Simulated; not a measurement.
**Relaxing Mo11RuS24**

Level of theory: DFT PBE+D3(BJ), scalar-relativistic, plane waves, PAW. (420 eV cutoff, 2×2×2 k-mesh, shifted by half a step, Gaussian smearing of 0.01 eV, collinear spin)

What was changed: Ru on a Mo site (Wyckoff letter a), charge -1, atoms relaxed at the host's cell.

In a supercell of 36 atoms the defect feels its periodic images, and the cell reads as a metal on the mesh, so a level in the gap can't be told from a carrier in the bands.

Command:

```bash
dft run input.yaml --threads 4 --pin off --max-ram 10240MiB --backend cpu --events-out ev --progress --plain --runs-dir out
```

Input:

```yaml
crystal:
  lattice:
    - [3.1495004717, 5.4550948355, -6.6456928154]
    - [3.1495004717, -5.4550948355, -6.6456928154]
    - [-6.2990009434, 0.0, -6.6456928154]
  atoms:
    - { symbol: Ru, position: [0.6666666667, 0.6666666667, 0.6666666667], spin: 2.0 }
    - { symbol: Mo, position: [0.3334970308, 0.3334970308, 0.3334970308] }
    - { symbol: Mo, position: [0.4980414332, 1.0026371887, 0.4994507506] }
    - { symbol: Mo, position: [0.4994507506, 0.4980414332, 0.0026371887] }
    - { symbol: Mo, position: [0.0026371887, 0.4994507506, 0.4980414332] }
    - { symbol: Mo, position: [0.6666666667, 0.1663255051, 0.1670078283] }
    - { symbol: Mo, position: [0.3306961446, 0.8352919001, 0.8338825828] }
    - { symbol: Mo, position: [0.1663255051, 0.1670078283, 0.6666666667] }
    - { symbol: Mo, position: [0.8352919001, 0.8338825828, 0.3306961446] }
    - { symbol: Mo, position: [0.1670078283, 0.6666666667, 0.1663255051] }
    - { symbol: Mo, position: [0.8338825828, 0.3306961446, 0.8352919001] }
    - { symbol: Mo, position: [-0.0001636975, -0.0001636975, -0.0001636975] }
    - { symbol: S, position: [0.4242737509, 0.589032816, 0.7539669474] }
    - { symbol: S, position: [0.0878998359, 0.2541955646, 0.421218851] }
    - { symbol: S, position: [0.2545316327, 0.9216778017, 0.588029582] }
    - { symbol: S, position: [0.2541955646, 0.421218851, 0.0878998359] }
    - { symbol: S, position: [0.7539669474, 0.4242737509, 0.589032816] }
    - { symbol: S, position: [0.421218851, 0.0878998359, 0.2541955646] }
    - { symbol: S, position: [0.0876235475, 0.7538209828, 0.9212466276] }
    - { symbol: S, position: [0.9212466276, 0.0876235475, 0.7538209828] }
    - { symbol: S, position: [0.589032816, 0.7539669474, 0.4242737509] }
    - { symbol: S, position: [0.9216778017, 0.588029582, 0.2545316327] }
    - { symbol: S, position: [0.588029582, 0.2545316327, 0.9216778017] }
    - { symbol: S, position: [0.7538209828, 0.9212466276, 0.0876235475] }
    - { symbol: S, position: [0.2457097859, 0.4120867057, 0.5795123505] }
    - { symbol: S, position: [0.9121144823, 0.0791377687, 0.2454334974] }
    - { symbol: S, position: [0.0788017006, 0.7453037513, 0.4116555316] }
    - { symbol: S, position: [0.0791377687, 0.2454334974, 0.9121144823] }
    - { symbol: S, position: [0.5795123505, 0.2457097859, 0.4120867057] }
    - { symbol: S, position: [0.2454334974, 0.9121144823, 0.0791377687] }
    - { symbol: S, position: [0.9090595824, 0.5793663859, 0.7443005174] }
    - { symbol: S, position: [0.7443005174, 0.9090595824, 0.5793663859] }
    - { symbol: S, position: [0.4120867057, 0.5795123505, 0.2457097859] }
    - { symbol: S, position: [0.7453037513, 0.4116555316, 0.0788017006] }
    - { symbol: S, position: [0.4116555316, 0.0788017006, 0.7453037513] }
    - { symbol: S, position: [0.5793663859, 0.7443005174, 0.9090595824] }
  host:
    lattice:
      - [3.1495004717, 0.0, 0.0]
      - [-1.5747502359, 2.7275474177, 0.0]
      - [0.0, 0.0, 6.6456928154]
    atoms:
      - { symbol: Mo, position: [0.0, 0.0, 0.0] }
      - { symbol: S, position: [0.3333333333, 0.6666666667, 0.2357581878] }
      - { symbol: S, position: [0.3333333333, 0.6666666667, 0.7642418122] }
total_charge: -1
basis:
  ecutwfc: 420
  xc_grid: 2
kpoints:
  mp_grid: { grid: [2, 2, 2], shift: [0.5, 0.5, 0.5] }
hamiltonian:
  xc: pbe
  dispersion: d3bj
scf:
  occupations: { method: gaussian, width: 0.01 }
output:
  forces: true
  stress: false
  eigenvalues: true
  populations: true
  charged_corrections:
    defect_position: [0.66666667, 0.66666667, 0.66666667]
    epsilon: [[14.1212, 0.0, 0.0], [0.0, 14.1212, 0.0], [0.0, 0.0, 4.6966]]
magnetization:
  spin_polarized: true
relax:
  adjacent_minimum: "off"
  f_tol: 0.025
  max_steps: 45
```

F is the free energy.

Steps:

```json
{"step": "1", "F − F(1) (eV)": "0.0000", "largest force component (eV/Å)": "0.194"}
{"step": "2", "F − F(1) (eV)": "-0.0023", "largest force component (eV/Å)": "0.134"}
{"step": "3", "F − F(1) (eV)": "-0.0083", "largest force component (eV/Å)": "0.011"}
{"step": "4", "F − F(1) (eV)": "-0.0083", "largest force component (eV/Å)": "0.011"}
```

Relaxed structure:

```xyz
36
Lattice="3.1495 5.4551 -6.6457 3.1495 -5.4551 -6.6457 -6.2990 0.0000 -6.6457" Properties=species:S:1:pos:R:3 pbc="T T T"
Ru    0.0000    0.0000  -13.2914
Mo    0.0000    0.0000   -6.6492
Mo    1.5866   -2.7614  -13.2923
Mo    3.1143    0.0066   -6.6466
Mo   -1.5514   -2.7004   -6.6466
Mo    1.5749    2.7275   -6.6457
Mo   -1.5866   -2.7614  -13.2904
Mo   -3.1495    0.0001   -6.6457
Mo    3.1847    0.0066  -13.2904
Mo    1.5746   -2.7276   -6.6457
Mo   -1.5981    2.7547  -13.2904
Mo    0.0000    0.0000    0.0035
S    -1.5643   -0.9025  -11.7433
S    -1.5772   -0.9028   -5.0697
S     0.0005   -3.6358  -11.7257
S     1.5704   -0.9146   -5.0697
S     0.0006    1.8060  -11.7433
S     0.0068    1.8173   -5.0697
S    -3.1571   -3.6350  -11.7105
S    -1.5694    4.5516  -11.7105
S     1.5637   -0.9035  -11.7433
S     3.1484    1.8183  -11.7257
S    -3.1489    1.8175  -11.7257
S     4.7265   -0.9167  -11.7105
S    -1.5801   -0.9035   -8.2266
S     1.5791    4.5405   -8.2217
S    -0.0006   -3.6376   -8.2114
S    -4.7218   -0.9028   -8.2217
S     0.0076    1.8201   -8.2266
S     3.1427   -3.6378   -8.2217
S    -0.0006    1.8060  -14.8395
S     1.5643   -0.9025  -14.8395
S     1.5725   -0.9167   -8.2266
S     3.1506    1.8183   -8.2114
S    -3.1500    1.8193   -8.2114
S    -1.5637   -0.9035  -14.8395
```

The run converged. The run took 5.9 min on 4 threads of AMD EPYC 7571, with other jobs on the host, peak memory 2.8 GiB.

The relaxation kept the symmetry at the defect while a level is partly filled, so a distortion that splits the level (Jahn–Teller) was held off and may lie lower. The cell is also small for a charged defect.